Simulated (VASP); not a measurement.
Runs of VASP 6.6.1 on SiO2. The structure is hexagonal, space group P6_422 (No. 181). The conventional cell has a = 5.061 Å, b = 5.061 Å, c = 5.541 Å, α = 90.00°, β = 90.00°, γ = 120.00°. Si (site symmetry 222) is surrounded by 4 O at 1.61 Å. Around O (site symmetry 2) lie 2 Si at 1.61 Å. The cell comes from a database or a generator and needn't be the stable form of this composition.

```csv
level,potentials or basis,gap on the mesh (eV),pressure (GPa),relaxed volume (Å³/atom)
revPBE,"VASP PAW PBE potentials, release 64 (Si, O)",(a),0.0,14.18
AM05,"VASP PAW PBE potentials, release 64 (Si, O)",(b),0.0,13.89
BLYP,"VASP PAW PBE potentials, release 64 (Si, O)",5.51,0.0,14.20
RPBE,"VASP PAW PBE potentials, release 64 (Si, O)",5.68,0.0,14.22
LDA,"VASP PAW LDA potentials, release 64 (Si, O)",5.49,0.0,13.52
```

Alike in all rows: task relaxation of cell and atoms; no spin polarisation; cell relaxed; k mesh 5 × 5 × 4; cutoff (eV) 600; smearing fermi-dirac 0.05 eV.

Fill in the values left out.

(a) 5.69; (b) 5.72.

Caveats: an odd mesh through Γ misses points on the zone boundary, where band edges often lie; the PAW data sets were made with another functional, which shifts forces and pressure a little (some runs).

Runs at the PBE level aren't shown here.

Wall times with 9 atoms in the input: LDA cell relaxation, 1.9 min; AM05 cell relaxation, 3.1 min; revPBE cell relaxation, 3.4 min; RPBE cell relaxation, 3.5 min; BLYP cell relaxation, 7.4 min. They ran on one MPI rank of Intel Xeon Platinum 8488C (Sapphire Rapids). The times give a sense of scale, and aren't a controlled comparison. The hosts were shared with other jobs, which can slow a run.
